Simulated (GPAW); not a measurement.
# MgSc (Pm-3m) in GPAW: single point with PBE

Aim: the single point of MgSc with PBE.

All numbers are computed with GPAW 26.7.0; they aren't measurements. Logs are shortened: lines on timing, memory, paths and dates and some standing lists are left out, and cuts for length are marked. The log counts tension as positive stress, the text compression.

**1. The crystal as given**

It takes space group Pm-3m (No. 221, cubic). Conventional cell: a = 3.596 Å, b = 3.596 Å, c = 3.596 Å, α = 90.00°, β = 90.00°, γ = 90.00°. Sc (site symmetry m-3m) has 8 Mg at 3.11 Å as nearest neighbours. Mg (site symmetry m-3m) is surrounded by 8 Sc at 3.11 Å.

The cell comes from a database or a generator and needn't be the stable form of this composition.

**2. Single point, PBE**

POSCAR reads:

```
MgSc
1.0
    3.5964512400      0.0000000000      0.0000000000
    0.0000000000      3.5964512400      0.0000000000
    0.0000000000      0.0000000000      3.5964512400
Sc Mg
1 1
Direct
    0.5000000000      0.5000000000      0.5000000000
    0.0000000000      0.0000000000      0.0000000000
```

Potentials or basis: GPAW PAW data sets (gpaw-data 1.2.1), pw.

Run with:

```
> OMP_NUM_THREADS=1 gpaw run POSCAR -p 'mode=PW(800),xc=PBE,kpts={size:(7,7,7),gamma:True},occupations={name:fermi-dirac,width:0.05},nbands=21,convergence={density:1e-05,energy:1e-05},maxiter=150,txt=gpaw.txt' --properties efs -w gs.gpw
```

The program printed:

```text
__  _  _
 | _ |_)|_||  |
 |__||  | ||/\| - 26.7.0

Input parameters:
  mode=PW(ecut=800.0),
  convergence={'density': 1e-05, 'energy': 1e-05},
  kpts=MonkhorstPack(size=[7, 7, 7], gamma=True),
  maxiter=150,
  nbands=21,
  occupations=Occupations(name='fermi-dirac', width=0.05),
  xc=XC(name='PBE')

Diagonalizing LCAO Hamiltonian
Converting LCAO to pw mode
   .--------.
  /|        |
 * |        |
 | |  Sc    |
 | .--------.
 |/        /
 Mg-------*

Atoms  # Å, Bohr magnetons
|   | symbol |        x |        y |        z |    initial magnetic moments |
|---|--------|----------|----------|----------|-----------------------------|
| 0 |     Sc | 1.798226 | 1.798226 | 1.798226 | ( 0.0000,  0.0000,  0.0000) |
| 1 |     Mg | 0.000000 | 0.000000 | 0.000000 | ( 0.0000,  0.0000,  0.0000) |

Unit cell  # Å
| periodic |        x |        y |        z |  lengths |    angles |
|----------|----------|----------|----------|----------|-----------|
|      yes | 3.596451 | 0.000000 | 0.000000 | 3.596451 | 90.000000 |
|      yes | 0.000000 | 3.596451 | 0.000000 | 3.596451 | 90.000000 |
|      yes | 0.000000 | 0.000000 | 3.596451 | 3.596451 | 90.000000 |

Number of symmetries: 48
Symmetry operations  # r_c * U_cc + t_c -> r_c
|    | kind |            matrix            |
|----|------|------------------------------|
|  0 |  E   |  1, 0, 0,  0, 1, 0,  0, 0, 1 |
|  1 |  σ   |  1, 0, 0,  0, 1, 0,  0, 0,-1 |
|  2 |  σ   |  1, 0, 0,  0, 0, 1,  0, 1, 0 |
|  3 |  C4  |  1, 0, 0,  0, 0, 1,  0,-1, 0 |
|  4 |  C4  |  1, 0, 0,  0, 0,-1,  0, 1, 0 |
|  5 |  σ   |  1, 0, 0,  0, 0,-1,  0,-1, 0 |
|  6 |  σ   |  1, 0, 0,  0,-1, 0,  0, 0, 1 |
|  7 |  C2  |  1, 0, 0,  0,-1, 0,  0, 0,-1 |
|  8 |  σ   |  0, 1, 0,  1, 0, 0,  0, 0, 1 |
|  9 |  C2  |  0, 1, 0,  1, 0, 0,  0, 0,-1 |
| 10 |  C3  |  0, 1, 0,  0, 0, 1,  1, 0, 0 |
| 11 |  S6  |  0, 1, 0,  0, 0, 1, -1, 0, 0 |
| 12 |  S6  |  0, 1, 0,  0, 0,-1,  1, 0, 0 |
| 13 |  C3  |  0, 1, 0,  0, 0,-1, -1, 0, 0 |
| 14 |  C4  |  0, 1, 0, -1, 0, 0,  0, 0, 1 |
| 15 |  S4  |  0, 1, 0, -1, 0, 0,  0, 0,-1 |
| 16 |  C3  |  0, 0, 1,  1, 0, 0,  0, 1, 0 |
| 17 |  S6  |  0, 0, 1,  1, 0, 0,  0,-1, 0 |
| 18 |  σ   |  0, 0, 1,  0, 1, 0,  1, 0, 0 |
| 19 |  C4  |  0, 0, 1,  0, 1, 0, -1, 0, 0 |
| 20 |  C2  |  0, 0, 1,  0,-1, 0,  1, 0, 0 |
| 21 |  S4  |  0, 0, 1,  0,-1, 0, -1, 0, 0 |
| 22 |  S6  |  0, 0, 1, -1, 0, 0,  0, 1, 0 |
| 23 |  C3  |  0, 0, 1, -1, 0, 0,  0,-1, 0 |
| 24 |  S6  |  0, 0,-1,  1, 0, 0,  0, 1, 0 |
| 25 |  C3  |  0, 0,-1,  1, 0, 0,  0,-1, 0 |
| 26 |  C4  |  0, 0,-1,  0, 1, 0,  1, 0, 0 |
| 27 |  σ   |  0, 0,-1,  0, 1, 0, -1, 0, 0 |
| 28 |  S4  |  0, 0,-1,  0,-1, 0,  1, 0, 0 |
| 29 |  C2  |  0, 0,-1,  0,-1, 0, -1, 0, 0 |
| 30 |  C3  |  0, 0,-1, -1, 0, 0,  0, 1, 0 |
| 31 |  S6  |  0, 0,-1, -1, 0, 0,  0,-1, 0 |
| 32 |  C4  |  0,-1, 0,  1, 0, 0,  0, 0, 1 |
| 33 |  S4  |  0,-1, 0,  1, 0, 0,  0, 0,-1 |
| 34 |  S6  |  0,-1, 0,  0, 0, 1,  1, 0, 0 |
| 35 |  C3  |  0,-1, 0,  0, 0, 1, -1, 0, 0 |
| 36 |  C3  |  0,-1, 0,  0, 0,-1,  1, 0, 0 |
| 37 |  S6  |  0,-1, 0,  0, 0,-1, -1, 0, 0 |
| 38 |  σ   |  0,-1, 0, -1, 0, 0,  0, 0, 1 |
| 39 |  C2  |  0,-1, 0, -1, 0, 0,  0, 0,-1 |
| 40 |  σ   | -1, 0, 0,  0, 1, 0,  0, 0, 1 |
| 41 |  C2  | -1, 0, 0,  0, 1, 0,  0, 0,-1 |
| 42 |  C2  | -1, 0, 0,  0, 0, 1,  0, 1, 0 |
| 43 |  S4  | -1, 0, 0,  0, 0, 1,  0,-1, 0 |
| 44 |  S4  | -1, 0, 0,  0, 0,-1,  0, 1, 0 |
| 45 |  C2  | -1, 0, 0,  0, 0,-1,  0,-1, 0 |
| 46 |  C2  | -1, 0, 0,  0,-1, 0,  0, 0, 1 |
| 47 |  i   | -1, 0, 0,  0,-1, 0,  0, 0,-1 |

BZ-sampling:
  Number of BZ points: 343
  Number of IBZ points: 20

  Monkhorst-Pack size: [7, 7, 7]
  Monkhorst-Pack shift: [0, 0, 0]

K-points  # in reciprocal-cell coordinates
|     |                                coordinates |     weight |
|-----|--------------------------------------------|------------|
|   0 | (  0.00000000,   0.00000000,   0.00000000) | 0.00291545 |
|   1 | (  0.14285714,   0.00000000,   0.00000000) | 0.01749271 |
|   2 | (  0.14285714,   0.14285714,   0.00000000) | 0.03498542 |
|   3 | (  0.14285714,   0.14285714,   0.14285714) | 0.02332362 |
|   4 | (  0.28571429,   0.00000000,   0.00000000) | 0.01749271 |
|   5 | (  0.28571429,   0.14285714,   0.00000000) | 0.06997085 |
|   6 | (  0.28571429,   0.14285714,   0.14285714) | 0.06997085 |
|   7 | (  0.28571429,   0.28571429,   0.00000000) | 0.03498542 |
|   8 | (  0.28571429,   0.28571429,   0.14285714) | 0.06997085 |
|   9 | (  0.28571429,   0.28571429,   0.28571429) | 0.02332362 |
| ... |                                            |            |
|  19 | (  0.42857143,   0.42857143,   0.42857143) | 0.02332362 |

Plane wave coefficients: 2417
Cutoff: 800.0 eV

Spin-components: 1 (collinear spins)
Bands:           21
Projectors:      11
Spin-degeneracy: 2
Datatype:        complex128

Parallelization:
  kpt:    1
  domain: 1
  band:   1

Density:
  Valence electrons: 21.0
  Components: 1
  Grid points: [24 24 24]
  Charge: 0.0  # |e|

Potential:
  Grid points: [24 24 24]

species:
  Sc:
    name:    Scandium
    Z:       21.0
    valence: 11
    core:    10
    charge:  0.0  # [|e|]
    compensation charges:
      type: gauss
      rc: 0.39  # [Å]
      lmax: 2
    cutoffs:
      filter: 2.14  # [Å]
      core: 1.08  # [Å]
    projectors
    | kind |    occ | energy [eV] | rcut [Å] |
    |------|--------|-------------|----------|
    |   3s |  2.000 |     -55.031 |    1.228 |
    |   4s |  2.000 |      -4.183 |    1.228 |
    |   3p |  6.000 |     -33.625 |    1.281 |
    |   4p |  0.000 |      -1.467 |    1.281 |
    |   3d |  1.000 |      -3.233 |    1.196 |
    |    d |        |      23.979 |    1.196 |

    Using partial waves for Sc as LCAO basis

  Mg:
    name:    Magnesium
    Z:       12.0
    valence: 10
    core:    2
    charge:  0.0  # [|e|]
    compensation charges:
      type: gauss
      rc: 0.33  # [Å]
      lmax: 2
    cutoffs:
      filter: 1.86  # [Å]
      core: 0.54  # [Å]
    projectors
    | kind |    occ | energy [eV] | rcut [Å] |
    |------|--------|-------------|----------|
    |   2s |  2.000 |     -79.840 |    1.090 |
    |   3s |  2.000 |      -4.705 |    1.090 |
    |   2p |  6.000 |     -46.613 |    1.085 |
    |   3p |  0.000 |      -1.330 |    1.085 |
    |    d |        |       0.000 |    1.037 |

    Using partial waves for Mg as LCAO basis

Reference energy: -26238.528009  # eV

eigensolver:
  PPCG
  Converge bands: occupied
  niter=2

density mixing:
  MSR1-Mixer
  Pratt-step length: 0.05
  Maximum mixing coefficient: 0.75
  Old densities: 10
  SVD Regularization: 0.005
  Good broyden scale: 1.0
  Trust region scale: 1.0
  Backstep threshold: 4.0
  History deletion threshold: 6.0
  Fourier metric: weight=20.0, sigma=0.015

occupation numbers:
  Fermi-Dirac:
    width: 0.0500  # eV

poisson solver:
  ecut: 6400.0  # eV

xc functional:
  name: PBE with 2 nearest neighbor stencil

convergence criteria:
- Maximum integral of absolute [dens]ity change: 1e-05 electrons / valence electron
- Maximum [total energy] change in last 3 cyles: 1e-05 eV / valence electron
- Maximum integral of absolute [eigenst]ate change: 4e-08 eV^2 / valence electron
maximum number of iterations: 150

SCF iterations
|iter     | |      energy | eigst |  dens |
|---------|-|-------------|-------|-------|
|iter:   1| |   -6.449753 | +0.32 |       |
|iter:   2| |   -6.437360 | -1.02 | -1.45 |
|iter:   3| |   -6.374908 | -1.73 | -1.49 |
|iter:   4| |   -6.376732 | -2.94 | -1.98 |
|iter:   5| |   -6.377234 | -3.39 | -2.30 |
|iter:   6| |   -6.377193 | -4.90 | -3.24 |
|iter:   7| |   -6.377196c| -6.34 | -3.97 |
|iter:   8| |   -6.377196c| -7.53c| -4.71 |
|iter:   9| |   -6.377196c| -7.86c| -5.25c|

Converged in 9 steps
Energy contributions relative to reference atoms: (reference = -26238.528009)

Energy contributions:
  Kinetic:          -1.967344
  Coulomb:           3.389402
  Zero:              0.138035
  External:          0.000000
  Xc:               -7.928411
  Entropy:          -0.017756
  Spinorbit:         0.000000
  ----------------------------
  Free energy:      -6.386074
  Extrapolated:     -6.377196

dipole moment: (-5.183341, -5.183341, -5.183341)  # |e|*Ang

Fermi level: 4.666
Eigenvalues  # (at kpt = [0.000, 0.000, 0.000])
| band index |      eig [eV] | occ [0-2] |
|------------|---------------|-----------|
|          0 |       -70.495 |     2.000 |
|        ... |               |           |
|          3 |       -37.271 |     2.000 |
|          4 |       -37.271 |     2.000 |
|          5 |       -23.763 |     2.000 |
|          6 |       -23.763 |     2.000 |
|          7 |       -23.763 |     2.000 |
|          8 |        -1.328 |     2.000 |
|          9 |         4.531 |     1.874 |
|         10 |         4.531 |     1.874 |
|         11 |         7.028 |     0.000 |
|         12 |         7.028 |     0.000 |
|         13 |         7.028 |     0.000 |
|         14 |         9.801 |     0.000 |
|         15 |         9.801 |     0.000 |
|         16 |         9.801 |     0.000 |
|         17 |        13.045 |     0.000 |
|         18 |        13.045 |     0.000 |
|        ... |               |           |
|         20 |        21.032 |     0.000 |

No gap
No difference between direct/indirect transitions

Forces  # eV/Ang
|       x |       y |       z |
|---------|---------|---------|
| 0.00000 | 0.00000 | 0.00000 |  # Sc   0
| 0.00000 | 0.00000 | 0.00000 |  # Mg   1

Stress tensor  # eV/Ang^3
|         x |         y |        z |
|-----------|-----------|----------|
|  0.000661 | -0.000000 | 0.000000 |
| -0.000000 |  0.000661 | 0.000000 |
|  0.000000 |  0.000000 | 0.000661 |

# Writing to gs.gpw (mode='')
```

It took 17 s on 1 thread of Arm Neoverse V1, shared host; peak memory 0.17 GiB.

Results:

| Item | Value |
| --- | --- |
| Free energy | -6.3861 eV |
| Pressure | -0.1 GPa |
| Band gap on the k mesh | none (metal or under the smearing width) |

**3. The reference run**

An earlier run on the cell as given: functional PBE; potentials or basis GPAW PAW data sets (gpaw-data 1.2.1); cutoff 800 eV; basis pw; k mesh 7 × 7 × 7; occupations fermi-dirac, width 0.05 eV; no spin polarisation.

* Pressure: -0.1 GPa
* Band gap on the k mesh: none (metal or under the smearing width)
